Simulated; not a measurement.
# HgI2 (Cmc2_1): equation of state

How stiff is HgI2 in PBEsol, and what volume does it want? The cell is scaled to several volumes.

All numbers are computed with an electronic-structure code; they aren't measurements. Logs are shortened: lines on timing, memory, paths and dates and some standing lists are left out, and cuts for length are marked.

## Step 1: The structure

It takes space group Cmc2_1 (No. 36, orthorhombic). Conventional cell: a = 4.734 Å, b = 7.408 Å, c = 13.943 Å, α = 90.00°, β = 90.00°, γ = 90.00°. Hg (site symmetry m) is surrounded by 2 I at 2.63 Å. I (site symmetry m) has 1 Hg at 2.63 Å as nearest neighbours. I (site symmetry m) is surrounded by 1 Hg at 2.63 Å.

## Step 2: Equation of state, PBEsol

Potentials or basis: all-electron LAPW, scalar-relativistic.

No new run: the results of the series are fitted here.

What came out:

```yaml
Equilibrium_volume: 40.50 Å³/atom
Bulk_modulus_at_fixed_shape_and_positions: 28 GPa
Pressure_derivative_of_the_bulk_modulus: 5.3
```

Energy against volume, from the lowest point:
```csv
volume (Å³/atom),energy (meV/atom)
38.301,11.76
39.116,4.38
39.931,0.61
40.746,0.00
41.561,2.20
42.376,6.86
43.191,13.69
```

Caveat: the cell was scaled at fixed shape and fractional positions, which overstates the stiffness of a crystal with free parameters, most of all of layers and chains; this functional lacks dispersion, which binds the layers, so the pressure and a relaxed spacing across them are unreliable. Spin-orbit coupling is left out, which matters for the levels of Hg, I.

The PBEsol equation of state behind this (6 atoms in its input) needed 11 min of wall time on 4 threads of Intel Xeon Platinum 8375C (Ice Lake). The host was shared, and the program was a development build.
